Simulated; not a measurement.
## RbLaSiC4N8 (I-4): the band gap by level of theory

All numbers come from an electronic-structure code. Calculated for a static, non-magnetic cell.

A 15-atom cell of RbLaSiC4N8 (I-4) from a materials database, relaxed with r2SCAN. The symmetry is I-4 (No. 82, tetragonal); a = 8.516 Å, c = 6.865 Å in the conventional setting, 16.60 Å³ an atom. Rb is surrounded by 12 N at 3.38–3.77 Å and 4 C at 3.38 Å; La is surrounded by 8 N at 2.54–2.69 Å; Si is surrounded by 4 N at 1.71 Å; C is surrounded by 2 N at 1.18–1.27 Å and 1 Rb at 3.38 Å; N is surrounded by 1 C at 1.18 Å and 1 La at 2.54 Å and 2 Rb at 3.43–3.77 Å; N is surrounded by 1 C at 1.27 Å and 1 Si at 1.71 Å and 1 La at 2.69 Å and 1 Rb at 3.38 Å.

```cif
data_structure
_symmetry_space_group_name_H-M 'I-4'
_symmetry_Int_Tables_number 82
_cell_length_a 8.5163
_cell_length_b 8.5163
_cell_length_c 6.8651
_cell_angle_alpha 90.000
_cell_angle_beta 90.000
_cell_angle_gamma 90.000
_cell_volume 497.91
loop_
_atom_site_label
_atom_site_type_symbol
_atom_site_symmetry_multiplicity
_atom_site_Wyckoff_symbol
_atom_site_fract_x
_atom_site_fract_y
_atom_site_fract_z
_atom_site_occupancy
Rb1 Rb 2 b 0.00000 0.00000 0.50000 1
La1 La 2 d 0.00000 0.50000 0.75000 1
Si1 Si 2 c 0.00000 0.50000 0.25000 1
C1 C 8 g 0.77579 0.68953 0.36802 1
N1 N 8 g 0.75535 0.34352 0.66617 1
N2 N 8 g 0.87787 0.40426 0.09114 1
```

Relaxed lattice by functional, symmetry kept:

| functional | k mesh | a (Å) | c (Å) | volume (Å³/atom) |
| --- | --- | --- | --- | --- |
| PBE | 4×4×4 | 8.652 | 6.975 | 17.41 |
| r2SCAN | 4×4×4 | 8.516 | 6.865 | 16.60 |

On this one geometry the levels give:
```json
{"level": "PBE", "k mesh": "6×6×6", "gap (eV)": "4.10", "kind": "indirect", "edges": "Γ–Z (0.30) → Γ", "least direct gap (eV)": "4.10"}
{"level": "PBE+SOC", "k mesh": "6×6×6", "gap (eV)": "4.07", "kind": "indirect", "edges": "Γ–Z (0.25) → M–Γ (0.33)", "least direct gap (eV)": "4.08"}
{"level": "r2SCAN", "k mesh": "6×6×6", "gap (eV)": "4.65", "kind": "indirect", "edges": "Γ–Z (0.25) → (1/6, -1/3, 1/3)", "least direct gap (eV)": "4.66"}
{"level": "HSE06", "k mesh": "4×4×4", "gap (eV)": "5.63", "kind": "indirect", "edges": "Γ–Z (0.25) → N", "least direct gap (eV)": "5.69"}
{"level": "PBE0", "k mesh": "4×4×4", "gap (eV)": "6.38", "kind": "indirect", "edges": "Γ–Z (0.25) → N", "least direct gap (eV)": "6.44"}
```
PBE: smearing of 0.02 eV; the others have fixed occupations.
Wave cutoffs: 420 eV, 500 eV (r2SCAN).
Points off the special ones are mesh points or PBE's searched band edges, reused at the other levels.

HSE06 gives an indirect gap of 5.63 eV, from Γ–Z (0.25 of the way from Γ) to N; the least direct gap is 5.69 eV at N. Spin-orbit coupling changes the PBE gap by -0.02 eV, to 4.07 eV.

r2SCAN covers 36 % of the step from PBE to HSE06. For gaps to 0.1 eV, spin-orbit coupling (up to 0.02 eV here) can be left out. Direct and least gap lie within 0.04 eV at some levels, so the kind of gap isn't settled.

Only the levels marked +SOC include spin-orbit coupling.

Cost: 7 timed runs behind this (inputs of 15 atoms) took 16 s to 3.4 min of wall time each (median 40 s), on one NVIDIA H100 GPU, with 2 threads of AMD EPYC 7R13 (Zen 3). For example: r2SCAN single point, 16 s; PBE relaxation, 27 s; PBE band structure, 31 s; r2SCAN relaxation, 84 s; PBE0 single point, 2.6 min; HSE06 single point, 3.4 min. The times give a sense of scale, and aren't a controlled comparison. The hosts were shared, and the program was a development build.
